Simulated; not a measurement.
# Cs₂AgSbBr₆ at several levels of theory

One geometry, relaxed with PBE, and single points on it; plane waves with PAW potentials, scalar-relativistic unless the row names spin-orbit coupling. No spin polarisation. Meshes are on the primitive cell of 10 atoms. Gaps are the least over mesh and band path; pressure is positive in compression. Smearing is Gaussian, 0.02 eV.

```
Cs Ag Sb Br
1.0
     0.00000    5.68917    5.68917
     5.68917    0.00000    5.68917
     5.68917    5.68917    0.00000
Cs Ag Sb Br
2 1 1 6
Direct
  0.75000 0.75000 0.75000
  0.25000 0.25000 0.25000
  0.50000 0.50000 0.50000
  0.00000 0.00000 0.00000
  0.75118 0.24882 0.24882
  0.24882 0.24882 0.75118
  0.24882 0.75118 0.75118
  0.24882 0.75118 0.24882
  0.75118 0.24882 0.75118
  0.75118 0.75118 0.24882
```

| level | cutoff (eV) | k mesh | gap (eV) | pressure (GPa) | rough cost with bands (core-min) |
| --- | --- | --- | --- | --- | --- |
| PBE | 420 | 4×4×4 | 0.89 | 0.0 | 5 |

**Question.** What do r2SCAN, PBE with spin-orbit coupling, LDA give on the same cell?

**Answer.**
```
                       level cutoff (eV) k mesh gap (eV) pressure (GPa) rough cost with bands (core-min)
                      r2SCAN          500   4×4×4      1.20            -0.9                                 7
PBE with spin-orbit coupling          420   4×4×4      0.85             0.0                                17
                         LDA          420   4×4×4      0.76            -3.0                                 5
```

Spin-orbit coupling is left out except in a row that names it, which matters for the bands of heavy elements.

Hardware used for the timed runs behind this: 2 threads of Intel Xeon at 2.5 GHz (Skylake/Cascade Lake). The hosts were shared, and the program was a development build.
